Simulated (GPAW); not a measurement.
GaN:

```
Ga N
1.0
     3.18000    0.00000    0.00000
    -1.59000    2.75396    0.00000
     0.00000    0.00000    5.16600
Ga N
2 2
Direct
  0.66667 0.33333 0.50000
  0.33333 0.66667 0.00000
  0.66667 0.33333 0.87500
  0.33333 0.66667 0.37500
```

| Property | Result |
| --- | --- |
| Program | GPAW 26.7.0 |
| Task | relaxation of cell and atoms |
| Functional | PBEsol |
| Dispersion | D3(BJ) |
| Potentials or basis | PAW data sets generated in the run's folder for this functional |
| Cutoff | 800 eV |
| Basis | pw |
| k mesh | 7 × 7 × 4 |
| Occupations | fermi-dirac, width 0.05 eV |
| Spin | no spin polarisation |

At the start: pressure 6.1 GPa; volume 11.31 Å³/atom.

**Question.** How do energy, volume and symmetry change on relaxing?

**Answer.** Over 5 steps the energy falls by 7.5 meV/atom and the volume is 11.63 Å³/atom (+2.8 %); space group P6_3mc (No. 186, to 0.05 Å).

Step by step:
```
step  energy change (eV)  largest force (eV/Å)  pressure (GPa)  volume (Å³)
   1              0.0000                0.1780            6.09        45.24
   2             -0.0097                0.0851            5.01        45.45
   3             -0.0272                0.1031            1.22        46.23
   4             -0.0291                0.0814            0.45        46.40
   5             -0.0301                0.0235           -0.06        46.51
```

Final structure:
```
Ga N
1.0
     3.20820    0.00000    0.00000
    -1.60410    2.77838    0.00000
     0.00000    0.00000    5.21752
Ga N
2 2
Cartesian
  1.6041 0.9261 2.6028
  0.0000 1.8523 -0.0060
  1.6041 0.9261 4.5713
  0.0000 1.8523 1.9625
```

Caveat: the data sets keep Ga 3d, Li 1s and Be 1s frozen, and some such compounds lay over 1.5 % in volume off other programs; the real-space grid changes only in steps as the cell moves.

Run time: the PBEsol+D3(BJ) cell relaxation behind this (4 atoms in its input) took 81 s of wall time on one thread of Arm Neoverse V2. The host was shared with other jobs, which can slow a run.
